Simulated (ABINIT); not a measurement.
CrB2:

```
Cr B
1.0
     2.97000    0.00000    0.00000
    -1.48500    2.57210    0.00000
     0.00000    0.00000    3.07000
Cr B
1 2
Direct
  0.00000 0.00000 0.00000
  0.66667 0.33333 0.50000
  0.33333 0.66667 0.50000
```

Program: ABINIT 10.8.3 (patched build). Alike in all runs: task single point; spin collinear, ferromagnetic start; cell as given; cutoff (eV) 626; smearing fermi-dirac 0.05 eV; the mesh is coarse, so values aren't converged. Hardware: 1 thread of Arm Neoverse V1, on a shared host.

Question: Order these runs on this cell by their wall time, lowest first.
A. level PBEsol; potentials or basis JTH PAW PBE v2.0; k mesh 4 × 4 × 4
B. level PBE; potentials or basis JTH PAW PBE v2.0; k mesh 6 × 6 × 5
C. level LDA; potentials or basis JTH PAW LDA v2.0; k mesh 4 × 4 × 4

Answer: C (17 s), B (34 s), A (74 s).

Caveats: all runs use coarse meshes; the atomic spheres overlap; a cell with one magnetic atom can't hold antiferromagnetic order, which such compounds often take (some runs).
